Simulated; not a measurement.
Si2W:

```xyz
9
Lattice="4.6169 0.0000 0.0000 -2.3084 3.9983 0.0000 0.0000 0.0000 6.6532" Properties=species:S:1:pos:R:3 pbc="T T T"
W     2.3084    0.0000    3.3266
W     1.1542    1.9992    5.5444
W    -1.1542    1.9992    1.1089
Si    1.1332    0.6542    1.1089
Si    3.4837    0.6542    5.5444
Si    0.0000    1.3085    3.3266
Si    1.1753    3.3441    1.1089
Si   -1.1753    3.3441    5.5444
Si    2.3084    2.6899    3.3266
```

Measurements of this composition are mostly on another form, of space group No. 139.

Base run:

```yaml
Program: an electronic-structure code
Functional: LDA
Potentials_or_basis: all-electron LAPW, scalar-relativistic
Cutoff: 223 eV (chosen from the basis error)
Basis_error_allowed: 0.002 eV/atom
k_mesh: 7 × 7 × 4
Occupations: fermi-dirac, width 0.05 eV
Spin: no spin polarisation
```

Its results: pressure -9.3 GPa; largest force 0.056 eV/Å.

Q: The run is repeated on the same cell with these changes: functional from LDA to r2SCAN. What comes out?

A: Pressure -5.2 GPa; largest force 0.005 eV/Å.

Wall times with 9 atoms in the input: LDA band structure, 18 s; r2SCAN band structure, 20 s. They ran on 8 threads of Intel Xeon 6975P-C (Granite Rapids). The times give a sense of scale, and aren't a controlled comparison. The hosts were shared, and the program was a development build.
